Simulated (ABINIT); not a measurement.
# FeGe2 (I4/mcm) in ABINIT: single point with PBE

Aim: the single point of FeGe2 with PBE.

Program: ABINIT 10.8.3 (patched build). These are calculated values, not measurements. Logs are shortened: lines on timing, memory, paths and dates and some standing lists are left out, and cuts for length are marked. The log counts tension as positive stress, the text compression.

### 1 The structure

It takes space group I4/mcm (No. 140, tetragonal). The conventional cell has a = 5.919 Å, b = 5.919 Å, c = 4.903 Å, α = 90.00°, β = 90.00°, γ = 90.00°. Around Ge (site symmetry m2m) lie 4 Fe at 2.55 Å and 3 Ge at 2.59 to 2.92 Å. Fe (site symmetry 422) has 2 Fe at 2.45 Å and 8 Ge at 2.55 Å as nearest neighbours.

The cell is a database's computed one.

### 2 Single point, PBE, collinear spin, ferromagnetic start

run.abi reads:

```
# Pseudopotentials
pp_dirpath "./"
pseudos "Ge.GGA_PBE-JTH.xml, Fe.GGA_PBE-JTH.xml"

# Structure
acell 4.8504975852 4.8504975852 4.8504975852 Angstrom
rprim
    -0.6101552494     0.6101552494     0.5053920689
     0.6101552494    -0.6101552494     0.5053920689
     0.6101552494     0.6101552494    -0.5053920689
ntypat 2
znucl 32 26
natom 6
typat 1 1 1 1 2 2
xred
     0.8451073900     0.3451073900     0.1902147800
     0.6548926100     0.8451073900     0.5000000000
     0.3451073900     0.1548926100     0.5000000000
     0.1548926100     0.6548926100     0.8097852200
     0.2500000000     0.2500000000     0.0000000000
     0.7500000000     0.7500000000     0.0000000000

# Plane-wave basis
ecut 26.0
pawecutdg 48.0
pawxcdev 0

# k points
kptopt 1
ngkpt 7 7 7
nshiftk 1
shiftk 0.0 0.0 0.0

# Exchange and correlation
ixc 11

# Bands and occupations
nband 55
occopt 3
tsmear 0.05 eV

# Spin
nsppol 2
spinat
     0.0000000000     0.0000000000     0.0000000000
     0.0000000000     0.0000000000     0.0000000000
     0.0000000000     0.0000000000     0.0000000000
     0.0000000000     0.0000000000     0.0000000000
     0.0000000000     0.0000000000     5.0000000000
     0.0000000000     0.0000000000     5.0000000000

# SCF cycle
nstep 100
tolvrs 1.0e-9

# Output
iomode 3
prtwf 0
prtden 0
prteig 0
prtebands 0
enunit 1
```

Potentials or basis: JTH PAW PBE v2.0.

Run with:

```bash
$ mpirun --bind-to none -np 4 abinit run.abi > log 2>&1
```

run.abo:

```text
.Version 10.8.3 of ABINIT
 Symmetries : space group I4/m c m (#140); Bravais tI (body-center tetrag.)
================================================================================
 Values of the parameters that define the memory need of the present run
     intxc =       0    ionmov =       0      iscf =      17    lmnmax =      18
     lnmax =       6     mgfft =      45  mpssoang =       3    mqgrid =    3001
     natom =       6  nloc_mem =       2    nspden =       2   nspinor =       1
    nsppol =       2      nsym =      16    n1xccc =       1    ntypat =       2
    occopt =       3   xclevel =       2
       mpw =        3698          nfft =       91125          nkpt =          40
Pmy_natom=         2
 PAW method is used; the additional fine FFT grid is defined by:
   mgfftf=        60    nfftf =    216000
================================================================================
================================================================================

--------------------------------------------------------------------------------
------------- Echo of variables that govern the present computation ------------
--------------------------------------------------------------------------------
 -outvars: echo values of preprocessed input variables --------
            acell      9.1661120104E+00  9.1661120104E+00  9.1661120104E+00 Bohr
              amu      7.26100000E+01  5.58470000E+01
             ecut      2.60000000E+01 Hartree
           enunit           1
              ixc          11
         kptrlatt        7    0    0      0    7    0      0    0    7
          kptrlen      6.41627841E+01
            natom           6
            nband          55
            ngfft          45      45      45
          ngfftdg          60      60      60
             nkpt          40
           nspden           2
           nsppol           2
            nstep         100
             nsym          16
           ntypat           2
           occopt           3
        pawecutdg      4.80000000E+01 Hartree
         pawxcdev           0
           prtden           0
        prtebands           0
           prteig           0
            prtwf           0
            rprim     -6.1015524940E-01  6.1015524940E-01  5.0539206890E-01
                       6.1015524940E-01 -6.1015524940E-01  5.0539206890E-01
                       6.1015524940E-01  6.1015524940E-01 -5.0539206890E-01
          spgroup         140
           spinat      0.0000000000E+00  0.0000000000E+00  0.0000000000E+00
                       0.0000000000E+00  0.0000000000E+00  0.0000000000E+00
                       0.0000000000E+00  0.0000000000E+00  0.0000000000E+00
                       0.0000000000E+00  0.0000000000E+00  0.0000000000E+00
                       0.0000000000E+00  0.0000000000E+00  5.0000000000E+00
                       0.0000000000E+00  0.0000000000E+00  5.0000000000E+00
           tolvrs      1.00000000E-09
           tsmear      1.83746611E-03 Hartree
            typat      1  1  1  1  2  2
           useylm           1
           xangst     -9.1682688122E-01  2.0427296826E+00  2.4514030098E+00
                       2.0427296826E+00  9.1682688122E-01  2.4514030098E+00
                       9.1682688122E-01  2.0427296826E+00 -9.8921686097E-17
                       3.8763834450E+00  9.1682688122E-01  1.8131872277E-16
                      -5.3980784915E-17  1.6732712395E-17  1.2257015049E+00
                      -1.7337305343E-16  6.1628835870E-17  3.6771045147E+00
            xcart     -1.7325517104E+00  3.8601996494E+00  4.6324803127E+00
                       3.8601996494E+00  1.7325517104E+00  4.6324803127E+00
                       1.7325517104E+00  3.8601996494E+00 -1.8693489464E-16
                       7.3253030701E+00  1.7325517104E+00  3.4264272754E-16
                      -1.0200889955E-16  3.1620243770E-17  2.3162401564E+00
                      -3.2762758860E-16  1.1646162125E-16  6.9487204691E+00
             xred      8.4510739000E-01  3.4510739000E-01  1.9021478000E-01
                       6.5489261000E-01  8.4510739000E-01  5.0000000000E-01
                       3.4510739000E-01  1.5489261000E-01  5.0000000000E-01
                       1.5489261000E-01  6.5489261000E-01  8.0978522000E-01
                       2.5000000000E-01  2.5000000000E-01 -6.2928468703E-18
                       7.5000000000E-01  7.5000000000E-01 -1.8878540611E-17
            znucl       32.00000   26.00000

================================================================================

[... 163 lines left out ...]
    2      -0.015630693501      0.015630693501     -0.000000000000
    3       0.015630693501     -0.015630693501      0.000000000000
    4      -0.000000000000      0.000000000000     -0.015630693501
    5      -0.000000000000      0.000000000000      0.000000000000
    6       0.000000000000     -0.000000000000      0.000000000000

 cartesian coordinates (angstrom) at end:
    1     -0.91682688122288     2.04272968258892     2.45140300977868
    2      2.04272968258892     0.91682688122288     2.45140300977868
    3      0.91682688122288     2.04272968258892    -0.00000000000000
    4      3.87638344503469     0.91682688122288     0.00000000000000
    5     -0.00000000000000     0.00000000000000     1.22570150488934
    6     -0.00000000000000     0.00000000000000     3.67710451466802

 cartesian forces (hartree/bohr) at end:
    1     -0.00139740643701    -0.00139740643701     0.00000000000000
    2     -0.00139740643701     0.00139740643701     0.00000000000000
    3      0.00139740643701    -0.00139740643701    -0.00000000000000
    4      0.00139740643701     0.00139740643701     0.00000000000000
    5      0.00000000000000    -0.00000000000000     0.00000000000000
    6      0.00000000000000    -0.00000000000000     0.00000000000000
 frms,max,avg= 9.3160429E-04 1.3974064E-03   0.000E+00  0.000E+00  0.000E+00 h/b

 cartesian forces (eV/Angstrom) at end:
    1     -0.07185752814437    -0.07185752814437     0.00000000000000
    2     -0.07185752814437     0.07185752814437     0.00000000000000
    3      0.07185752814437    -0.07185752814437    -0.00000000000000
    4      0.07185752814437     0.07185752814437     0.00000000000000
    5      0.00000000000000    -0.00000000000000     0.00000000000000
    6      0.00000000000000    -0.00000000000000     0.00000000000000
 frms,max,avg= 4.7905019E-02 7.1857528E-02   0.000E+00  0.000E+00  0.000E+00 e/A
 length scales=  9.166112010405  9.166112010405  9.166112010405 bohr
              =  4.850497585200  4.850497585200  4.850497585200 angstroms
 Fermi (or HOMO) energy (eV) =  10.96643   Average Vxc (eV)= -11.64267
 Eigenvalues (   eV  ) for nkpt=  40  k points, SPIN UP:
 kpt#   1, nband= 55, wtk=  0.00292, kpt=  0.0000  0.0000  0.0000 (reduced coord)
 -76.76363  -76.72733  -43.22074  -42.92665  -42.71373  -42.71373  -42.68162  -42.68162
 -13.78787  -13.77268  -13.76770  -13.75144  -13.73730  -13.73730  -13.73368  -13.73368
 -13.70555  -13.69059  -13.68279  -13.68279  -13.68186  -13.66395  -13.65810  -13.65810
 -13.65175  -13.61471  -13.61471  -13.61468   -2.57202    3.52032    4.50073    4.50073
   6.69529    6.69529    6.95454    6.99450    7.60246    8.25210    8.53191    8.53191
   8.71845    9.02792    9.46127    9.72582    9.82983    9.82983   11.05767   11.05767
  11.35183   11.42801   15.35442   16.27824   16.28067   16.28067   17.84916
 prteigrs : prtvol=0 or 1, do not print more k-points.

 Eigenvalues (   eV  ) for nkpt=  40  k points, SPIN DOWN:
 kpt#   1, nband= 55, wtk=  0.00292, kpt=  0.0000  0.0000  0.0000 (reduced coord)
 -75.19714  -75.15935  -41.46225  -41.31046  -41.31046  -41.27660  -41.27660  -41.14655
 -13.79368  -13.77901  -13.77296  -13.75922  -13.74697  -13.74697  -13.73898  -13.73898
 -13.71927  -13.70374  -13.69039  -13.69039  -13.68674  -13.67157  -13.66625  -13.66625
 -13.66338  -13.62767  -13.62767  -13.62592   -2.61265    3.55161    4.68717    4.68717
   6.89402    6.89402    7.02220    7.26568    7.87403    8.51679    8.51679    8.93534
   9.03415    9.14287   10.44571   10.58100   11.69283   11.69283   12.04629   12.24220
  12.24220   12.42575   15.87420   16.29954   16.29954   16.56955   18.14959
 prteigrs : prtvol=0 or 1, do not print more k-points.

--- !EnergyTerms
iteration_state     : {dtset: 1, }
comment             : Components of total free energy in Hartree
kinetic             :  5.09294389386606E+01
hartree             :  1.18778829362370E+02
xc                  : -1.62113395478216E+01
Ewald energy        : -4.00230411363821E+02
psp_core            :  2.17439798927122E+01
local_psp           : -3.74147194474771E+02
PAW spherical_terms : -3.20781739433907E+01
internal            : -6.31214871136061E+02
'-kT*entropy'       : -8.13790492538079E-04
total_energy        : -6.31215684926554E+02
total_energy_eV     : -1.71762538070579E+04
...

--- !EnergyTermsDC
iteration_state     : {dtset: 1, }
comment             : '"Double-counting" decomposition of free energy'
band_energy         : -4.19069828367026E+01
Ewald energy        : -4.00230411363821E+02
psp_core            :  2.17439798927122E+01
xc_dc               : -1.14252759212308E+02
PAW spherical_terms : -9.65686970384124E+01
internal            : -6.31214870558532E+02
'-kT*entropy'       : -8.13790492538079E-04
total_energy_dc     : -6.31215684349024E+02
total_energy_dc_eV  : -1.71762537913425E+04
...

--- !EnergyTermsWithPAWCore
iteration_state     : {dtset: 1, }
comment             : 'Components of total free energy, including PAW core contributions'
Total energy        : -1.09415747751587E+04
Total energy DC     : -1.09415747745812E+04
Total energy (eV)   : -2.97735417346126E+05
Total energy DC (eV): -2.97735417330410E+05
...

 Cartesian components of stress tensor (hartree/bohr^3)
  sigma(1 1)= -1.05856762E-05  sigma(3 2)=  0.00000000E+00
  sigma(2 2)= -1.05856762E-05  sigma(3 1)=  0.00000000E+00
  sigma(3 3)= -7.14955401E-05  sigma(2 1)=  0.00000000E+00

-Cartesian components of stress tensor (GPa)         [Pressure=  9.0878E-01 GPa]
- sigma(1 1)= -3.11441345E-01  sigma(3 2)=  0.00000000E+00
- sigma(2 2)= -3.11441345E-01  sigma(3 1)=  0.00000000E+00
- sigma(3 3)= -2.10347141E+00  sigma(2 1)=  0.00000000E+00

== END DATASET(S) ==============================================================
================================================================================

 -outvars: echo values of variables after computation  --------
            acell      9.1661120104E+00  9.1661120104E+00  9.1661120104E+00 Bohr
           etotal     -6.3121568435E+02
            fcart     -1.3974064370E-03 -1.3974064370E-03  1.2042363609E-19
                      -1.3974064370E-03  1.3974064370E-03  5.2741400412E-20
                       1.3974064370E-03 -1.3974064370E-03 -3.4357654249E-19
                       1.3974064370E-03  1.3974064370E-03  2.7565779068E-20
                       3.6140072416E-20 -3.6140072416E-20  7.1422863459E-20
                       3.6140072416E-20 -3.6140072417E-20  7.1422863459E-20
            rprim     -6.1015524940E-01  6.1015524940E-01  5.0539206890E-01
                       6.1015524940E-01 -6.1015524940E-01  5.0539206890E-01
                       6.1015524940E-01  6.1015524940E-01 -5.0539206890E-01
           strten     -1.0585676165E-05 -1.0585676165E-05 -7.1495540133E-05
                       0.0000000000E+00  0.0000000000E+00  0.0000000000E+00
           xangst     -9.1682688122E-01  2.0427296826E+00  2.4514030098E+00
                       2.0427296826E+00  9.1682688122E-01  2.4514030098E+00
                       9.1682688122E-01  2.0427296826E+00 -9.8921686097E-17
                       3.8763834450E+00  9.1682688122E-01  1.8131872277E-16
                      -5.3980784915E-17  1.6732712395E-17  1.2257015049E+00
                      -1.7337305343E-16  6.1628835870E-17  3.6771045147E+00
             xred      8.4510739000E-01  3.4510739000E-01  1.9021478000E-01
                       6.5489261000E-01  8.4510739000E-01  5.0000000000E-01
                       3.4510739000E-01  1.5489261000E-01  5.0000000000E-01
                       1.5489261000E-01  6.5489261000E-01  8.0978522000E-01
                       2.5000000000E-01  2.5000000000E-01 -6.2928468703E-18
                       7.5000000000E-01  7.5000000000E-01 -1.8878540611E-17
 Calculation completed.
```

It took 8.5 min on 4 MPI ranks of Arm Neoverse V1, shared host; peak memory 1.2 GiB.

What came out:

```
Free energy                                           : -17176.2538 eV
Pressure                                              : 0.9 GPa
Largest force                                         : 0.102 eV/Å
Band gap on the k mesh                                : none (metal or under the smearing width)
Net moment                                            : 2.46 μB per cell
Site moments                                          : Ge -0.05; Fe +1.36 μB
Valence electrons inside the program's atomic spheres : Ge 12.32; Fe 14.50
```

Forces on the atoms (eV/Å):
```
Ge  -0.072 -0.072  0.000
Ge  -0.072  0.072  0.000
Ge   0.072 -0.072  0.000
Ge   0.072  0.072  0.000
Fe   0.000  0.000  0.000
Fe   0.000  0.000  0.000
```

Caveat: the moment fell far below its start of 5 μB, so a state of higher moment may lie lower in energy.
